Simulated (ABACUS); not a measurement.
The system is MnSe.

```xyz
2
Lattice="0.0000 2.9100 2.9100 2.9100 0.0000 2.9100 2.9100 2.9100 0.0000" Properties=species:S:1:pos:R:3 pbc="T T T"
Se    4.3650    4.3650    4.3650
Mn    0.0000    0.0000    0.0000
```

| Item | Value |
| --- | --- |
| Program | ABACUS 3.10.1 |
| Task | single point |
| Functional | PBEsol |
| Potentials or basis | PseudoDojo NC SR 0.4.1 PBEsol standard |
| Cutoff | 1320 eV |
| Density cutoff | 5279 eV |
| Basis | plane waves |
| k mesh | 8 × 8 × 8 |
| Occupations | fermi-dirac, width 0.05 eV |
| Spin | collinear spin, ferromagnetic start |
| Starting moments | [0.0, 4.0] μB |

On this cell: pressure 0.0 GPa; largest force zero by symmetry; net moment 4.89 μB per cell; band gap on the k mesh none (metal or under the smearing width).

The same run follows on a disturbed copy (atoms moved at random, drawn with an rms of 0.05 Å):

```
CELL_PARAMETERS angstrom
0.00000 2.91000 2.91000
2.91000 0.00000 2.91000
2.91000 2.91000 0.00000
ATOMIC_POSITIONS crystal
Se 0.74046 0.76411 0.75328
Mn 0.98277 0.00222 0.01638
```

Question: What changes?

Answer: The energy (extrapolated to zero smearing) moves by +4.7 meV/atom; pressure 0.0 GPa; largest force 0.316 eV/Å; net moment 4.89 μB per cell; band gap on the k mesh none (metal or under the smearing width).

Forces on the atoms (eV/Å):
```
Se   0.036  0.087 -0.301
Mn  -0.036 -0.087  0.301
```

Stress tensor (GPa, compression positive):
```
 0.08  1.26 -0.36
 1.26  0.07 -0.13
-0.36 -0.13 -0.03
```

Caveats: a cell with one magnetic atom can't hold antiferromagnetic order, which such compounds often take; semilocal functionals often make such compounds metallic where correlation or magnetic order opens a gap, which also shifts bond lengths.

Run times: of two timed runs behind this (PBEsol single point; inputs of 2 atoms), the shorter needed 54 s of wall time and the longer 7.1 min, on 4 MPI ranks of Intel Xeon Platinum 8259CL (Skylake/Cascade Lake). Launch command: `OMP_NUM_THREADS=1 mpirun -np 4 abacus > log`. The hosts were shared with other jobs, which can slow a run.
